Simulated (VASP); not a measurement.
# CeO (Fm-3m) in VASP: a series of runs

Runs on CeO. Level: PBE. Tasks: single point.

All numbers are computed with VASP 6.6.1; they aren't measurements. Logs are shortened: lines on timing, memory, paths and dates and some standing lists are left out, and cuts for length are marked.

## (1) Starting point

Symmetry: Fm-3m, No. 225, cubic system. Conventional cell: a = 4.966 Å, b = 4.966 Å, c = 4.966 Å, α = 90.00°, β = 90.00°, γ = 90.00°. Around Ce (site symmetry m-3m) lie 6 O at 2.48 Å. Around O (site symmetry m-3m) lie 6 Ce at 2.48 Å.

The cell comes from a database or a generator and needn't be the stable form of this composition.

## (2) Single point, PBE, collinear spin, ferromagnetic start

Input file INCAR:

```
PREC = Accurate
ENCUT = 300
EDIFF = 1E-6
ISMEAR = 0
SIGMA = 0.05
LREAL = False
LASPH = True
NELM = 100
ALGO = Normal
ISIF = 2
LWAVE = False
LCHARG = False
ISPIN = 2
MAGMOM = 1 0
LORBIT = 11
LMAXMIX = 6
GGA = PE
ADDGRID = False
```

Input file KPOINTS:

```
Automatic mesh
0
Gamma
  2 2 2
```

Input file POSCAR:

```
CeO
1.0
    0.0000000000      2.4831414422      2.4831414422
    2.4831414422      0.0000000000      2.4831414422
    2.4831414422      2.4831414422      0.0000000000
Ce O
1 1
Direct
    0.0000000000      0.0000000000      0.0000000000
    0.5000000000      0.5000000000      0.5000000000
```

Potentials or basis: VASP PAW PBE potentials, release 64 (Ce, O_s).

Launch:

```bash
cat potpaw_PBE.64/Ce/POTCAR potpaw_PBE.64/O_s/POTCAR > POTCAR
mpirun -np 1 vasp_std > vasp.out
```

OUTCAR:

```text
PREC = Accurate
   ENCUT = 300
   EDIFF = 1E-6
   ISMEAR = 0
   LREAL = False
   LASPH = True
   NELM = 100
   ISIF = 2
   ISPIN = 2
   LORBIT = 11
   GGA = PE

 Found      3 irreducible k-points:

 Following reciprocal coordinates:
            Coordinates               Weight
  0.000000  0.000000  0.000000      1.000000
  0.500000  0.000000  0.000000      4.000000
  0.500000  0.500000  0.000000      3.000000
   k-points           NKPTS =      3   k-points in BZ     NKDIM =      3   number of bands    NBANDS=     14
   number of dos      NEDOS =    301   number of ions     NIONS =      2
   total plane-waves  NPLWV =   8000
   dimension x,y,z NGX =    20 NGY =   20 NGZ =   20
   dimension x,y,z NGXF=    40 NGYF=   40 NGZF=   40
   ions per type =               1   1
   NGX,Y,Z   is equivalent  to a cutoff of   9.47,  9.47,  9.47 a.u.
   NGXF,Y,Z  is equivalent  to a cutoff of  18.94, 18.94, 18.94 a.u.
 SYSTEM =  unknown system
   PREC   = accura    normal or accurate (medium, high low for compatibility)
   ISTART =      0    job   : 0-new  1-cont  2-samecut
   ICHARG =      2    charge: 1-file 2-atom 10-const
   ISPIN  =      2    spin polarized calculation?
   LNONCOLLINEAR =      F non collinear calculations
   LSORBIT =      F    spin-orbit coupling
   LASPH  =      T    aspherical Exc in radial PAW
   ENCUT  =  300.0 eV  22.05 Ry    4.70 a.u.   4.96  4.96  4.96*2*pi/ulx,y,z
   NELM   =    100;   NELMIN=  2; NELMDL= -5     # of ELM steps
   EDIFF  = 0.1E-05   stopping-criterion for ELM
   LREAL  =      F    real-space projection
   EDIFFG = 0.1E-04   stopping-criterion for IOM
   NSW    =      0    number of steps for IOM
   IBRION =     -1    ionic relax: 0-MD 1-quasi-New 2-CG
   NFREE  =      0    steps in history (QN), initial steepest desc. (CG)
   ISIF   =      2    stress and relaxation
   ISYM   =      2    0-nonsym 1-usesym 2-fastsym
   POTIM  = 0.5000    time-step for ionic-motion
   TEBEG  =    0.0;   TEEND  =   0.0 temperature during run
   PSTRESS=    0.0 pullay stress
   NELECT =      18.0000    total number of electrons
   NUPDOWN=      -1.0000    fix difference up-down
   EMIN   =  10.00;   EMAX   =-10.00  energy-range for DOS
   EFERMI =   0.00;   METHOD = LEGACY
   ISMEAR =     0;   SIGMA  =   0.05  broadening in eV -4-tet -1-fermi 0-gaus
   EFERMI_NEDOS =   21; number of points for ismear=-14 and -15
   IALGO  =     38    algorithm
   IMIX   =      4    mixing-type and parameters
     AMIX     =   0.40;   BMIX     =  1.00
     AMIX_MAG =   1.60;   BMIX_MAG =  1.00
  volume/ion in A,a.u.               =      15.31       103.32
  Fermi-wavevector in a.u.,A,eV,Ry     =   1.371369  2.591511 25.587823  1.880652
  Thomas-Fermi vector in A             =   2.497072
   LORBIT       =     11    0 simple, 1 ext, 2 COOP (PROOUT), +10 PAW based schemes
   GGA     = PE    functional components
   LHFCALC =     F    Hartree Fock is set to
   AEXX    =    0.0000 exact exchange contribution
   IVDW    =     0    specifies the selected vdW correction
   LEPSILON=     F    determine dielectric tensor
   LRPA    =     F    only Hartree local field effects (RPA)
 spin polarized calculation
 Gauss-broadening in eV      SIGMA  =   0.05
  energy-cutoff  :      300.00
  volume of cell :       30.62
 maximum number of plane-waves:       368
 NGX is ok and might be reduce to    20
   NGX =  9   NGY =  9   NGZ =  9

 number of electron      18.0000018 magnetization       1.2499989

 Free energy of the ion-electron system (eV)
  ---------------------------------------------------
  ext. energy  EPLUGINS =         0.00000000
  ---------------------------------------------------
  free energy    TOTEN  =       -16.92810102 eV

  energy without entropy =      -16.90975814  energy(sigma->0) =      -16.91892958

 E-fermi :  11.1986     XC(G=0): -11.8083

 val. band max:       11.1957449424   @ k =   0.5000   0.0000   0.0000
 cond. band min:      11.2229608002   @ k =   0.0000   0.0000   0.0000
 fundamental gap:      0.0272158578
 Fermi energy:        11.1985828687

 spin component 1

 k-point     1 :       0.0000    0.0000    0.0000
  band No.  band energies     occupation
      1     -24.4677      1.00000
      2      -8.9582      1.00000
      3      -6.3129      1.00000
      4      -6.3129      1.00000
      5      -6.3129      1.00000
      6       5.6750      1.00000
      7       5.6750      1.00000
      8       5.6750      1.00000
      9      10.5401      1.00000
     10      11.2230      0.24525
     11      11.2230      0.24525
     12      11.2230      0.24525
     13      11.4579      0.00000
     14      11.8624      0.00000

 k-point     2 :       0.5000    0.0000    0.0000
  band No.  band energies     occupation
      1     -24.0480      1.00000
      2     -11.1515      1.00000
      3      -6.4768      1.00000
      4      -6.4768      1.00000
      5      -5.3439      1.00000
      6       3.6524      1.00000
      7       4.2380      1.00000
      8       4.2380      1.00000
      9      10.9397      1.00000
     10      11.1957      0.53199
     11      11.1957      0.53199
     12      11.6677      0.00000
     13      11.6779      0.00000
     14      11.6779      0.00000

 k-point     3 :       0.5000    0.5000    0.0000
  band No.  band energies     occupation
      1     -23.9313      1.00000
      2      -9.3450      1.00000
      3      -8.4673      1.00000
      4      -7.1706      1.00000
      5      -7.1706      1.00000
      6       6.1491      1.00000
      7       6.1491      1.00000
      8       6.6761      1.00000
      9       7.7955      1.00000
     10      11.2966      0.00278
     11      11.3784      0.00000
     12      11.5073      0.00000
     13      11.5073      0.00000
     14      11.5903      0.00000
 Fermi energy:        11.1985828687

 spin component 2

 k-point     1 :       0.0000    0.0000    0.0000
  band No.  band energies     occupation
      1     -23.9356      1.00000
      2      -8.9834      1.00000
      3      -5.8573      1.00000
      4      -5.8573      1.00000
      5      -5.8573      1.00000
      6       5.6958      1.00000
      7       5.6958      1.00000
      8       5.6958      1.00000
      9      11.3888      0.00000
     10      11.6060      0.00000
     11      11.6060      0.00000
     12      11.6060      0.00000
     13      11.8998      0.00000
     14      12.5649      0.00000

 k-point     2 :       0.5000    0.0000    0.0000
  band No.  band energies     occupation
      1     -23.4999      1.00000
      2     -11.0281      1.00000
      3      -6.0120      1.00000
      4      -6.0120      1.00000
      5      -5.0680      1.00000
      6       3.7821      1.00000
      7       4.2567      1.00000
      8       4.2567      1.00000
      9      11.6633      0.00000
     10      11.8549      0.00000
     11      11.8549      0.00000
     12      12.3533      0.00000
     13      12.3533      0.00000
     14      12.4930      0.00000

 k-point     3 :       0.5000    0.5000    0.0000
  band No.  band energies     occupation
      1     -23.3807      1.00000
      2      -9.3935      1.00000
      3      -8.0435      1.00000
      4      -6.7337      1.00000
      5      -6.7337      1.00000
      6       6.1799      1.00000
      7       6.1799      1.00000
      8       6.7165      1.00000
      9       8.2251      1.00000
     10      11.9712      0.00000
     11      12.0325      0.00000
     12      12.1829      0.00000
     13      12.1829      0.00000
     14      12.5270      0.00000

------------------------ aborting loop because EDIFF is reached ----------------------------------------

  FORCE on cell =-STRESS in cart. coord.  units (eV):
  Direction    XX          YY          ZZ          XY          YZ          ZX
  --------------------------------------------------------------------------------------
  -------------------------------------------------------------------------------------
  Total        0.4703280      0.4703280      0.4703280     -0.0000000     -0.0000000      0.0000000
  in kB       24.6080398     24.6080398     24.6080398     -0.0000000     -0.0000000      0.0000000
  external PRESSURE =      24.6080398 kB  Pullay stress =       0.0000000 kB

 VOLUME and BASIS-vectors are now :
 -----------------------------------------------------------------------------
  energy-cutoff  :      300.00
  volume of cell :       30.62
      direct lattice vectors                 reciprocal lattice vectors
     0.000000000  2.483141442  2.483141442    -0.201357841  0.201357841  0.201357841
     2.483141442  0.000000000  2.483141442     0.201357841 -0.201357841  0.201357841
     2.483141442  2.483141442  0.000000000     0.201357841  0.201357841 -0.201357841

 POSITION                                       TOTAL-FORCE (eV/Angst)
 -----------------------------------------------------------------------------------
      0.00000      0.00000      0.00000         0.000000      0.000000     -0.000000
      2.48314      2.48314      2.48314         0.000000     -0.000000      0.000000
 -----------------------------------------------------------------------------------
    total drift:                                0.000000     -0.000000      0.000000

  FREE ENERGIE OF THE ION-ELECTRON SYSTEM (eV)
  ---------------------------------------------------
  free  energy   TOTEN  =       -16.9281010156 eV

  energy  without entropy=      -16.9097581366  energy(sigma->0) =      -16.91892958

 total charge

# of ion       s       p       d       f       tot
--------------------------------------------------
    1        2.000   5.721   0.891   1.259   9.872
    2        1.780   4.137   0.000   0.000   5.918
--------------------------------------------------
tot          3.781   9.859   0.891   1.259  15.789

 magnetization (x)

# of ion       s       p       d       f       tot
--------------------------------------------------
    1       -0.004   0.002   0.070   1.068   1.136
    2       -0.001  -0.041   0.000   0.000  -0.042
--------------------------------------------------
tot         -0.004  -0.039   0.070   1.068   1.094
```

Wall time 8.6 s (1 thread of Intel Xeon 6975P-C (Granite Rapids), shared host); peak memory 0.13 GiB.

These settings aren't checked as converged: the numbers below hold their error.

What came out:

- Free energy: -16.9281 eV
- Band gap on the k mesh: none (metal or under the smearing width)
- Net moment: 1.25 μB per cell
- Site moments: Ce +1.14; O -0.04 μB
- Valence electrons inside the program's atomic spheres: Ce 9.87; O 5.92

Caveat: the k mesh is coarse (spacing up to 1.10 Å⁻¹), so the values aren't converged; the cutoff is under 1.25 times the usual one of these potentials, so pressure, stress and relaxed cells hold a basis-set (Pulay) error; the magnetic or orbital state may not be the lowest; spin-orbit coupling is left out, which moves the levels of the heavy elements; without U or exact exchange the f levels are misplaced, which can close gaps and shift moments and volumes.

## (3) Single point, PBE, collinear spin, ferromagnetic start

Edit INCAR of step 2 so:

```diff
@@ -1,3 +1,3 @@
 PREC = Accurate
-ENCUT = 300
+ENCUT = 400
 EDIFF = 1E-6
```

KPOINTS is that of step 2.

POSCAR is that of step 2.

Potentials or basis: VASP PAW PBE potentials, release 64 (Ce, O_s).

Launch:

```bash
cat potpaw_PBE.64/Ce/POTCAR potpaw_PBE.64/O_s/POTCAR > POTCAR
mpirun -np 1 vasp_std > vasp.out
```

Run time: 7.4 s. Hardware: 1 thread of Intel Xeon 6975P-C (Granite Rapids), shared host; peak memory 0.15 GiB.

These settings aren't checked as converged: the numbers below hold their error.

Results:

```yaml
Free_energy: -16.9271 eV
Pressure: 3.6 GPa
Band_gap_on_the_k_mesh: none (metal or under the smearing width)
Net_moment: 1.25 μB per cell
Site_moments: Ce +1.14; O -0.04 μB
Valence_electrons_inside_the_program's_atomic_spheres: Ce 9.88; O 5.92
```

Caveat: the k mesh is coarse (spacing up to 1.10 Å⁻¹), so the values aren't converged; the magnetic or orbital state may not be the lowest; spin-orbit coupling is left out, which moves the levels of the heavy elements; without U or exact exchange the f levels are misplaced, which can close gaps and shift moments and volumes.

## (4) Single point, PBE, collinear spin, ferromagnetic start

Edit INCAR of step 3 so:

```diff
@@ -1,3 +1,3 @@
 PREC = Accurate
-ENCUT = 400
+ENCUT = 450
 EDIFF = 1E-6
```

KPOINTS is that of step 3.

POSCAR is that of step 3.

Launch:

```bash
cat potpaw_PBE.64/Ce/POTCAR potpaw_PBE.64/O_s/POTCAR > POTCAR
mpirun -np 1 vasp_std > vasp.out
```

Run time: 7 s. Hardware: 1 thread of Intel Xeon 6975P-C (Granite Rapids), shared host; peak memory 0.15 GiB.

These settings aren't checked as converged: the numbers below hold their error.

What came out:

* Free energy: -16.9247 eV
* Pressure: 3.4 GPa
* Band gap on the k mesh: none (metal or under the smearing width)
* Net moment: 1.25 μB per cell
* Site moments: Ce +1.14; O -0.04 μB
* Valence electrons inside the program's atomic spheres: Ce 9.89; O 5.92

Caveat: the k mesh is coarse (spacing up to 1.10 Å⁻¹), so the values aren't converged; the magnetic or orbital state may not be the lowest; spin-orbit coupling is left out, which moves the levels of the heavy elements; without U or exact exchange the f levels are misplaced, which can close gaps and shift moments and volumes.

## (5) Single point, PBE, collinear spin, ferromagnetic start

Edit INCAR of step 4 so:

```diff
@@ -1,3 +1,3 @@
 PREC = Accurate
-ENCUT = 450
+ENCUT = 550
 EDIFF = 1E-6
```

KPOINTS is that of step 4.

POSCAR is that of step 4.

Potentials or basis: VASP PAW PBE potentials, release 64 (Ce, O_s).

Launch:

```bash
cat potpaw_PBE.64/Ce/POTCAR potpaw_PBE.64/O_s/POTCAR > POTCAR
mpirun -np 1 vasp_std > vasp.out
```

OUTCAR:

```text
PREC = Accurate
   ENCUT = 550
   EDIFF = 1E-6
   ISMEAR = 0
   LREAL = False
   LASPH = True
   NELM = 100
   ISIF = 2
   ISPIN = 2
   LORBIT = 11
   GGA = PE

 Found      3 irreducible k-points:

 Following reciprocal coordinates:
            Coordinates               Weight
  0.000000  0.000000  0.000000      1.000000
  0.500000  0.000000  0.000000      4.000000
  0.500000  0.500000  0.000000      3.000000
   k-points           NKPTS =      3   k-points in BZ     NKDIM =      3   number of bands    NBANDS=     14
   number of dos      NEDOS =    301   number of ions     NIONS =      2
   total plane-waves  NPLWV =  21952
   dimension x,y,z NGX =    28 NGY =   28 NGZ =   28
   dimension x,y,z NGXF=    56 NGYF=   56 NGZF=   56
   ions per type =               1   1
   NGX,Y,Z   is equivalent  to a cutoff of  13.26, 13.26, 13.26 a.u.
   NGXF,Y,Z  is equivalent  to a cutoff of  26.51, 26.51, 26.51 a.u.
 SYSTEM =  unknown system
   PREC   = accura    normal or accurate (medium, high low for compatibility)
[... 168 lines left out ...]
     12      12.1838      0.00000
     13      12.1838      0.00000
     14      12.5282      0.00000

------------------------ aborting loop because EDIFF is reached ----------------------------------------

  FORCE on cell =-STRESS in cart. coord.  units (eV):
  Direction    XX          YY          ZZ          XY          YZ          ZX
  --------------------------------------------------------------------------------------
  -------------------------------------------------------------------------------------
  Total        0.8370386      0.8370386      0.8370386     -0.0000000     -0.0000000      0.0000000
  in kB       43.7947121     43.7947121     43.7947121     -0.0000000     -0.0000000      0.0000000
  external PRESSURE =      43.7947121 kB  Pullay stress =       0.0000000 kB

 VOLUME and BASIS-vectors are now :
 -----------------------------------------------------------------------------
  energy-cutoff  :      550.00
  volume of cell :       30.62
      direct lattice vectors                 reciprocal lattice vectors
     0.000000000  2.483141442  2.483141442    -0.201357841  0.201357841  0.201357841
     2.483141442  0.000000000  2.483141442     0.201357841 -0.201357841  0.201357841
     2.483141442  2.483141442  0.000000000     0.201357841  0.201357841 -0.201357841

 POSITION                                       TOTAL-FORCE (eV/Angst)
 -----------------------------------------------------------------------------------
      0.00000      0.00000      0.00000         0.000000      0.000000      0.000000
      2.48314      2.48314      2.48314         0.000000      0.000000     -0.000000
 -----------------------------------------------------------------------------------
    total drift:                                0.000000      0.000000      0.000000

  FREE ENERGIE OF THE ION-ELECTRON SYSTEM (eV)
  ---------------------------------------------------
  free  energy   TOTEN  =       -16.9307821413 eV

  energy  without entropy=      -16.9126688517  energy(sigma->0) =      -16.92172550

 total charge

# of ion       s       p       d       f       tot
--------------------------------------------------
    1        2.035   5.714   0.883   1.269   9.902
    2        1.779   4.152   0.000   0.000   5.931
--------------------------------------------------
tot          3.814   9.866   0.883   1.269  15.833

 magnetization (x)

# of ion       s       p       d       f       tot
--------------------------------------------------
    1       -0.004   0.002   0.064   1.077   1.140
    2       -0.001  -0.041   0.000   0.000  -0.041
--------------------------------------------------
tot         -0.004  -0.038   0.064   1.077   1.098
```

stdout:

```text
POSCAR found type information on POSCAR CeO
 POSCAR found :  2 types and       2 ions
 scaLAPACK will be used
 LDA part: xc-table for (Slater+PW92), standard interpolation
 POSCAR, INCAR and KPOINTS ok, starting setup
 FFT: planning ... GRIDC
 FFT: planning ... GRID_SOFT
 FFT: planning ... GRID
 WAVECAR not read
 entering main loop
```

Wall time 11 s (1 thread of Intel Xeon 6975P-C (Granite Rapids), shared host); peak memory 0.18 GiB.

The run converged, but some of its settings lie outside the range that counts as converged, so its numbers aren't taken as properties of the crystal.

Results:

| Item | Value |
| --- | --- |
| Free energy | -16.9308 eV |
| Pressure | 4.4 GPa |
| Band gap on the k mesh | none (metal or under the smearing width) |
| Net moment | 1.25 μB per cell |
| Site moments | Ce +1.14; O -0.04 μB |
| Valence electrons inside the program's atomic spheres | Ce 9.90; O 5.93 |

Caveat: the k mesh is coarse (spacing up to 1.10 Å⁻¹), so the values aren't converged; the magnetic or orbital state may not be the lowest; spin-orbit coupling is left out, which moves the levels of the heavy elements; without U or exact exchange the f levels are misplaced, which can close gaps and shift moments and volumes.

## (6) The reference run

An earlier run on the cell as given: functional PBE; potentials or basis VASP PAW PBE potentials, release 64 (Ce, O); cutoff 520 eV; k mesh 9 × 9 × 9; occupations fermi-dirac, width 0.05 eV; collinear spin, ferromagnetic start; starting moments [1.0, 0.0] μB.

- Pressure: 1.6 GPa
- Band gap on the k mesh: none (metal or under the smearing width)
- Net moment: 0.00 μB per cell
- Valence electrons inside the program's atomic spheres: Ce 9.83; O 4.99
